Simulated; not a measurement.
Input and command of a plane-wave DFT calculation:

```yaml
crystal:
  lattice:
    - [0.0, 4.1955, 4.1955]
    - [4.1955, 0.0, 4.1955]
    - [4.1955, 4.1955, 0.0]
  atoms:
    - { symbol: Li, position: [0.0, 0.0, 0.0] }
    - { symbol: Li, position: [0.25, 0.25, 0.25] }
    - { symbol: Ti, position: [0.625, 0.625, 0.625], spin: 0.41 }
    - { symbol: Ti, position: [0.125, 0.625, 0.625], spin: 0.41 }
    - { symbol: Ti, position: [0.625, 0.625, 0.125], spin: 0.41 }
    - { symbol: Ti, position: [0.625, 0.125, 0.625], spin: 0.41 }
    - { symbol: O, position: [0.39, 0.39, 0.39] }
    - { symbol: O, position: [0.42, 0.86, 0.86] }
    - { symbol: O, position: [0.39, 0.39, 0.83] }
    - { symbol: O, position: [0.86, 0.42, 0.86] }
    - { symbol: O, position: [0.83, 0.39, 0.39] }
    - { symbol: O, position: [0.86, 0.86, 0.86] }
    - { symbol: O, position: [0.39, 0.83, 0.39] }
    - { symbol: O, position: [0.86, 0.86, 0.42] }
basis:
  ecutwfc: 420
kpoints:
  mp_grid: { grid: [4, 4, 4] }
hamiltonian:
  xc: pbe
  dispersion: d3bj
  hubbard: { sites: [{ species: Ti, l: d, u_eff: 4.0 }] }
scf:
  occupations: { method: gaussian, width: 0.1 }
output:
  forces: true
  stress: true
  eigenvalues: true
  populations: true
magnetization:
  spin_polarized: true
relax:
  adjacent_minimum: "off"
  f_tol: 0.05
  max_steps: 70
  cell: { stress_tol: 0.5 }
```

```bash
dft run input.yaml --threads 2 --pin off --max-ram 5120MiB --backend cpu --events-out ev --progress --plain --runs-dir out
```

Processor: Intel(R) Xeon(R) Platinum 8259CL CPU @ 2.50GHz (Skylake/Cascade Lake), 2 threads, on a host shared with other jobs.

Task: Estimate time, memory and problem size.

Result: About 37 s on 2 threads of Intel(R) Xeon(R) Platinum 8259CL CPU @ 2.50GHz (Skylake/Cascade Lake) (shared host), peak memory 0.69 GiB. It solves 66 bands at 8 k points (the mesh reduced by symmetry) with about 2891 plane waves (on the last cell), in 37 SCF iterations over 4 ionic steps.
